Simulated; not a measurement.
Te2Mo: a faulty run and its cure

Intended: Te2Mo, r2SCAN, plane waves and PAW. The input:

```yaml
crystal:
  lattice:
    - [6.3616090156, 0.0, 0.0]
    - [0.0, 3.48040306, 0.0]
    - [-0.0857412231, 0.0, 36.1758904685]
  atoms:
    - { symbol: Te, position: [0.07915213, 0.75, 0.44347268] }
    - { symbol: Te, position: [0.92084787, 0.25, 0.55652732] }
    - { symbol: Te, position: [0.5707489, 0.25, 0.45929642] }
    - { symbol: Te, position: [0.4292511, 0.75, 0.54070358] }
    - { symbol: Mo, position: [0.81865244, 0.75, 0.50253463] }
    - { symbol: Mo, position: [0.18134756, 0.25, 0.49746537] }
basis:
  ecutwfc: 500
kpoints:
  mp_grid: { grid: [6, 10, 1] }
hamiltonian:
  xc: r2scan
scf:
  occupations: { method: gaussian, width: 0.1 }
  max_iter: 2
  convergence: { accept_max_iter: true }
  initial_density: { chi_scale: 0, normalization: atom }
output:
  forces: true
  stress: true
  eigenvalues: true
```

Command:

```bash
dft run input.yaml --threads 1 --pin off --max-ram 2560MiB --backend cpu --events-out ev --progress --plain --runs-dir out
```

From the log (HF is the Harris–Foulkes energy, dr2 the density residual in eV):

```text
Warning: output.stress: scf.convergence.accept_max_iter lets an SCF close with its threshold on dr2 unmet. What such a close leaves in the stress no threshold then bounds, and a free energy that looks settled does not show it. To mend it, remove scf.convergence.accept_max_iter
Pseudopotential: Te, paw, valence charge 16, recommended cutoff 500 eV (meta_gga)
Pseudopotential: Mo, paw, valence charge 14, recommended cutoff 500 eV (meta_gga)
Crystal: 6 atoms, lattice volume = 800.969 Å³
Basis set: ecut = 500 eV, 20359 PW (Γ), exchange–correlation on 192×108×1080 points (64 copies of the dense FFT grid, shifted against one another)
Bands: 56, of which v1, the nominal top of the filled ones, is band 46 counted from 1 (45 counted from 0)
Symmetry: 4 space group operations
Space group: P21/m (ITA 11), of the structure as read, at distance tolerance 9.3e-5 Å
k-points: 24 of 60
PAW frozen core: Te, regenerated for the run's functional (the file was generated under x = pbe(κ = 0.804, μ = 0.2195), c = pbe(β = 0.0667))
PAW frozen core: Mo, regenerated for the run's functional (the file was generated under x = pbe(κ = 0.804, μ = 0.2195), c = pbe(β = 0.0667))
Initial density: superposition of atomic densities
SCF iter   1: HF=-37917.034849 eV  Δρ=2.25e-2  dr2=5.11e0  dr2_τ=2.30e-1
SCF iter   2: F=-37908.752561 eV  HF=-37917.797252 eV  Δρ=2.64e-2  dr2=1.00e1  dr2_τ=1.17e0
stopped at the declared iteration budget: scf.max_iter = 2 spent with dr2 = 1.0e1 eV against the standard gate 1.0e-7 eV (scf.convergence.accept_max_iter; the run is reported unconverged — every observable carries the unconverged density's error)
SCF 1 stopped at its iteration budget after 2 iterations (unconverged): F = -37908.752561 eV  dr2 = 1.00e1
SCF stopped at the declared iteration budget after 2 iterations (unconverged)
the last check of whether an eigenvalue changes by more than its tolerance under the output density was not made (not_closed_by_the_thresholds)
Free energy (F): -37908.752561 eV
E sigma→0 (E₀):  -37908.749388 eV
Entropy (-TS):   -0.006347 eV (-1.058 meV/atom)
Fermi energy:    -1.514141 eV
--- Forces (eV/Å), atoms counted from 1 ---
  atom   1  Te    -0.03813499     0.00000000     0.92702626
  atom   2  Te     0.03813499     0.00000000    -0.92702626
  atom   3  Te    -0.03557827     0.00000000     0.61509794
  atom   4  Te     0.03557827     0.00000000    -0.61509794
  atom   5  Mo     0.32789726     0.00000000    -0.03139867
  atom   6  Mo    -0.32789726     0.00000000     0.03139867
--- Stress (GPa, compression-positive) ---
        0.191858       0.000000      -0.086875
        0.000000      -0.332132       0.000000
       -0.087010       0.000000      -0.510023
  P = ⅓ Tr σ = -0.2168 GPa (-2.168 kbar)
```

**Question.** Why did this happen?

**Answer.** The fault is an unconverged density accepted at the iteration limit. The numbers come from a density that isn't self-consistent. The cure is a higher limit and no acceptance.

Mended input, as a difference (which also takes the starting density of the reference run):

```diff
 scf:
-  max_iter: 2
-  convergence: { accept_max_iter: true }
-  initial_density: { chi_scale: 0, normalization: atom }
```

The mended run converges, with a pressure of -0.01 GPa, a largest force of 0.084 eV/Å, no gap.

The mended run took 2.7 min on 1 thread of Intel(R) Xeon(R) Platinum 8488C (Sapphire Rapids), with other jobs on the host, peak memory 2.2 GiB.